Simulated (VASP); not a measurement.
A run of VASP 6.6.1:

INCAR

```
  PREC = Accurate
  ENCUT = 520
  EDIFF = 1E-7
  ISMEAR = 0
  SIGMA = 0.15
  LREAL = False
  LASPH = True
  NELM = 100
  ALGO = Normal
  ISIF = 2
  LWAVE = False
  LCHARG = False
  NBANDS = 16
```

The input KPOINTS:

```
regular mesh
0
Gamma
  18 18 18
```

File POSCAR:

```
SiRu
1.0
    2.9161240700      0.0000000000      0.0000000000
    0.0000000000      2.9161240700      0.0000000000
    0.0000000000      0.0000000000      2.9161240700
Si Ru
1 1
Direct
    0.5000000000      0.5000000000      0.5000000000
    0.0000000000      0.0000000000      0.0000000000
```

Potentials or basis: VASP PAW LDA potentials, release 64 (Si, Ru_pv).

Run with:

```bash
$ cat potpaw_LDA.64/Si/POTCAR potpaw_LDA.64/Ru_pv/POTCAR > POTCAR
$ mpirun -np 1 vasp_std > vasp.out
```

Hardware: 1 thread of Intel(R) Xeon(R) Platinum 8488C (Sapphire Rapids) (shared host).

Task: How long does it take, and how much memory?

Result: It took 32 s on 1 thread of Intel(R) Xeon(R) Platinum 8488C (Sapphire Rapids) (shared host), peak memory 0.19 GiB. Counts: scf iterations 12, k points 220.
